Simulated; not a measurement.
# PbSe: the change of pressure and energy above lowest point with volume scale

Results calculated with an electronic-structure code, not measured. Free energy against uniform scaling of the volume at fixed shape and fractions; periodic cell, basis, potentials, k mesh and filling as listed.

The cell before it is scaled or strained (space group Pm-3m, No. 221):
```
PbSe
1.0
      3.7843     0.0000     0.0000
      0.0000     3.7843     0.0000
      0.0000     0.0000     3.7843
Pb Se
1 1
Direct
  0.00000 0.00000 0.00000
  0.50000 0.50000 0.50000
```

Settings of every row: functional LDA; dispersion none; potentials PAW; wave cutoff 500 eV; density cutoff 2000 eV; k mesh 6x6x6; k shift 0x0x0; occupations fermi dirac; smearing width 0.05 eV; spin none.

Limits: coarse k mesh, up to 40 meV an atom off; no spin-orbit coupling, which can matter with elements this heavy; the cell comes from a prototype or a list of computed structures and needn't be the stable phase.

```csv
row,volume scale,V (Å³/atom),pressure (GPa),energy above lowest point (meV/atom)
1,0.88,23.846,2.01,3.6
2,0.92,24.93,-0.8,0
3,0.96,26.013,-3.02,13.2
4,1,27.097,-4.77,39.7
5,1.04,28.181,?,?
6,1.08,29.265,-7.19,121.9
7,1.12,30.349,-8.05,173.5
```

Question: what pressure and energy above lowest point should row 5 give?

Worked fit of pressure. Take u = (V_r/V)^(2/3) − 1 with V_r = 26.555 Å³ an atom, which is twice the finite (Eulerian) strain; such expansions in the strain, on which the Birch-Murnaghan equation of state is built, carry the rest volume and the bulk modulus. The shown rows have u = 0.07437, 0.043, 0.01384, -0.01338, -0.06273, -0.08518. Least squares give pressure = −3.942 + 63.77 × u + 202.4 × u² + 225 × u³ GPa; a parabola predicts inner rows, each left out in turn, worse (root mean square 0.035 against 0.02 GPa). The rows lie off it by 0.00, 0.01, 0.00, -0.01, 0.01, -0.01. The pressure vanishes at u = 0.0525, or V = 24.59 Å³ an atom, and there the bulk modulus at fixed shape and fractions is B = −V dP/dV = (2/3)(1 + u) dP/du = 61 GPa. The withheld row has u = -0.03885, so the fit gives −3.942 + 63.77 × (-0.03885) + 202.4 × (-0.03885)² + 225 × (-0.03885)³ = -6.13 GPa.

The calculation gave -6.12 GPa. The fit lies 0.01 GPa (0.099 % of the column's range) below it, one unit of the last digit.

Worked fit of energy above lowest point. Take u = (V_r/V)^(2/3) − 1 with V_r = 26.555 Å³ an atom, which is twice the finite (Eulerian) strain; such expansions in the strain, on which the Birch-Murnaghan equation of state is built, carry the rest volume and the bulk modulus. The shown rows have u = 0.07437, 0.043, 0.01384, -0.01338, -0.06273, -0.08518. Least squares give energy above lowest point = 24.99 − 978.4 × u + 9147 × u² + 1915 × u³ meV/atom; a parabola predicts inner rows, each left out in turn, worse (root mean square 0.29 against 0.032 meV/atom). All shown rows lie on it to the printed digit. Its lowest point lies at u = 0.0526, or V = 24.59 Å³ an atom, and the curvature there gives the bulk modulus at fixed shape and fractions, B = (4/9)(1 + u)² E″(u)/V = 60.6 GPa. The withheld row has u = -0.03885, so the fit gives 24.99 − 978.4 × (-0.03885) + 9147 × (-0.03885)² + 1915 × (-0.03885)³ = 76.7 meV/atom.

The calculation gave 76.7 meV/atom. The fit meets it to the printed digit.

Time and hardware: 7 timed runs behind this (inputs of 2 atoms) took 1.1 to 1.5 s of wall time each (median 1.2 s), on one thread of Intel Xeon at 2.3 GHz. The hosts were shared with other jobs. The program was a development build.
